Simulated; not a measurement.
The calculation used DFT PBE, scalar-relativistic, plane waves, PAW. Settings: cutoff 420 eV, Γ-centred meshes spaced at most about 0.3 Å⁻¹, and about 0.25 Å⁻¹ or finer for metals (2π included), Gaussian smearing. No spin polarisation.

All energies are static (0 K, no zero-point motion).

Compare these two cells of ScTaN2, each relaxed at this level.

A. Space group R-3m (No. 166), trigonal, a = 3.127 Å, c = 15.516 Å. Around Sc lie 6 N at 2.24 Å, 6 Sc at 3.13 Å and 6 Ta at 3.15 Å; Ta is surrounded by 6 N at 2.20 Å, 6 Ta at 3.13 Å and 6 Sc at 3.15 Å; N has 3 Ta at 2.20 Å and 3 Sc at 2.24 Å.

B. Space group P6_3/mmc (No. 194), hexagonal, a = 3.072 Å, c = 10.616 Å. Sc is surrounded by 6 N at 2.21 Å, 6 Sc at 3.07 Å and 6 Ta at 3.19 Å; Ta has 6 N at 2.22 Å, 6 Ta at 3.07 Å and 6 Sc at 3.19 Å; N is surrounded by 3 Sc at 2.21 Å and 3 Ta at 2.22 Å.

Question: Which form is favoured at zero pressure, and by what margin per atom?

Answer: B is lower, by 123 meV/atom. A has Sc and Ta ordered on rock salt sites, space group R-3m (No. 166), 10.9 Å³/atom and no gap on its mesh; B has space group P6_3/mmc (No. 194), 10.8 Å³/atom and no gap. Origin: A, invented; B, reached from a Materials Project cell.

These runs have no spin–orbit coupling, which can matter for Ta. Cells relaxed within their symmetry can be saddle points.
